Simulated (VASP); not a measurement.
ZrSeS:

```
Zr Se S
1.0
     3.75002    0.00000    0.00000
    -1.87501    3.24762    0.00000
     0.00000    0.00000    6.23482
Zr Se S
1 1 1
Direct
  0.00000 0.00000 0.01251
  0.66667 0.33333 0.75338
  0.33333 0.66667 0.23411
```

The cell comes from a database or a generator and needn't be the stable form of this composition.

| Quantity | Value |
| --- | --- |
| Program | VASP 6.6.1 |
| Task | relaxation of cell and atoms |
| Functional | LDA |
| Potentials or basis | VASP PAW LDA potentials, release 64 (Zr_sv, Se, S) |
| Cutoff | 600 eV |
| k mesh | 8 × 8 × 4 |
| Occupations | gaussian, width 0.02 eV |
| Spin | no spin polarisation |

At the start: pressure -4.2 GPa; volume 25.31 Å³/atom.

Q: Where does the relaxation end?

A: Over 16 steps the energy falls by 30.4 meV/atom and the volume is 22.29 Å³/atom (-11.9 %); space group P3m1 (No. 156, to 0.05 Å).

Step by step:
```csv
step,energy change (eV),largest force (eV/Å),pressure (GPa),volume (Å³)
1,0.0000,0.3142,-4.25,75.93
2,0.0185,1.0433,5.66,68.79
3,-0.0510,0.3243,-0.15,72.51
4,-0.0510,0.3361,-0.06,72.45
5,-0.0586,0.2309,-0.09,71.98
6,-0.0627,0.1622,-0.14,71.28
7,-0.0689,0.0685,-0.19,70.67
8,-0.0773,0.3713,-0.27,68.84
9,-0.0809,0.3394,-0.12,68.41
10,-0.0881,0.2442,0.32,67.13
11,-0.0767,0.0878,1.58,64.58
12,-0.0887,0.2126,0.63,66.60
13,-0.0908,0.0906,-0.05,66.91
14,-0.0908,0.0841,-0.16,66.97
15,-0.0911,0.0359,-0.01,66.89
16,-0.0911,0.0157,0.04,66.86
```

Final structure:
```xyz
3
Lattice="3.6472 0.0000 0.0000 -1.8236 3.1586 0.0000 0.0000 0.0000 5.8036" Properties=species:S:1:pos:R:3 pbc="T T T"
Zr    0.0000    0.0000    0.0782
Se    1.8236    1.0529    4.2477
S     0.0000    2.1057    1.4776
```

The LDA cell relaxation behind this (3 atoms in its input) took 6.7 min (wall time) on one MPI rank of Intel Xeon Platinum 8259CL (Skylake/Cascade Lake). Command: `mpirun -np 1 vasp_std > vasp.out`. The host was shared, so the time is rough.
